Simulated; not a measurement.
# Trial structures of Cd4Te3Se

Cd4Te3Se was placed in 5 structures, taken from a database of computed structures, borrowed from other compounds or built from prototypes, and relaxed with PBEsol and then r2SCAN+rVV10 in a PAW code, symmetry kept. Energies are static, from a final single point; gaps are the least over its mesh and special points. Computed values for non-magnetic cells; some structures come from databases, others from prototypes and may be hypothetical.

```
                       start  ends in  volume (Å³/atom)  energy, r2SCAN+rVV10 (meV/atom)  gap, r2SCAN+rVV10 (eV)    shaken (PBEsol)
database cell Pmm2 (8 atoms)     Pmm2             32.96                                0                    0.99  returns (8 atoms)
      Sr4Se3S type (No. 166)     R-3m             26.34                              111                   metal  returns (8 atoms)
     Ga4Ni3Pt type (No. 146)      R3m             26.52                              123                   metal  returns (8 atoms)
 database cell R3m (8 atoms)      R3m             33.01                                5                    0.78  returns (8 atoms)
     Tl4Br3Cl type (No. 123)   P4/mmm             25.02                              560                   metal         not tested
```
Energies count from the lowest cell; the last column tells what a randomly displaced small cell does when relaxed without symmetry, which tests only the distortions that fit it.

The two lowest cells, from database cell Pmm2 (8 atoms) and database cell R3m (8 atoms), differ by 5 meV an atom, too little for a functional to decide. Other structures, not tried here, could lie lower.

The cells in order of energy (the first three):
- database cell Pmm2 (8 atoms): Pmm2, 32.96 Å³ an atom. Cd is surrounded by 2 Se at 2.68 Å and 2 Te at 2.82 Å; Cd is surrounded by 1 Se at 2.66 Å and 3 Te at 2.81–2.83 Å; Cd is surrounded by 4 Te at 2.80–2.81 Å; Te is surrounded by 4 Cd at 2.80–2.82 Å; Te is surrounded by 4 Cd at 2.81–2.83 Å; Se is surrounded by 4 Cd at 2.66–2.68 Å.
- database cell R3m (8 atoms): R3m, 33.01 Å³ an atom. Cd has 1 Se at 2.65 Å and 3 Te at 2.80 Å; Cd has 3 Se at 2.72 Å and 1 Te at 2.83 Å; Cd has 4 Te at 2.80–2.81 Å; Te has 4 Cd at 2.80–2.83 Å; Te has 4 Cd at 2.80–2.81 Å; Se has 4 Cd at 2.65–2.72 Å.
- Sr4Se3S type (No. 166): R-3m, 26.34 Å³ an atom. Cd is surrounded by 6 Te at 3.00–3.01 Å; Cd is surrounded by 3 Se at 2.88 Å and 3 Te at 3.01 Å; Te is surrounded by 6 Cd at 3.00–3.01 Å; Te is surrounded by 6 Cd at 3.01 Å; Se is surrounded by 6 Cd at 2.88 Å.

The lowest symmetric cell:
```yaml
crystal:
  lattice:
    - [4.54392, 0.00000, 0.00000]
    - [0.00000, 9.09241, 0.00000]
    - [0.00000, 0.00000, 6.38259]
  atoms:
    - { symbol: Cd, position: [0.00000, 0.00000, 0.97431] }
    - { symbol: Cd, position: [0.50000, 0.76200, 0.50901] }
    - { symbol: Cd, position: [0.00000, 0.50000, 0.00858] }
    - { symbol: Cd, position: [0.50000, 0.23800, 0.50901] }
    - { symbol: Te, position: [0.00000, 0.75787, 0.24965] }
    - { symbol: Te, position: [0.50000, 0.50000, 0.74851] }
    - { symbol: Te, position: [0.00000, 0.24213, 0.24965] }
    - { symbol: Se, position: [0.50000, 0.00000, 0.75127] }
```

Spin-orbit coupling is left out, which matters wherever the heavy atoms make up the band edges.

Wall-clock times with 8 atoms in the input: r2SCAN+rVV10 single point (5 runs), 30 s to 2 min each; PBEsol relaxation (9 runs), 39 s to 3.2 min each; r2SCAN+rVV10 relaxation (5 runs), 77 s to 3.9 min each. They ran on 4 threads of various Arm Neoverse and Intel Xeon processors. Launch command: `dft run input.yaml --threads 4 --pin off --max-ram 4608MiB --backend cpu --events-out ev --progress --plain --runs-dir out`. Each time covers all that its run computed. The hosts were shared with other jobs. The program was a development build.
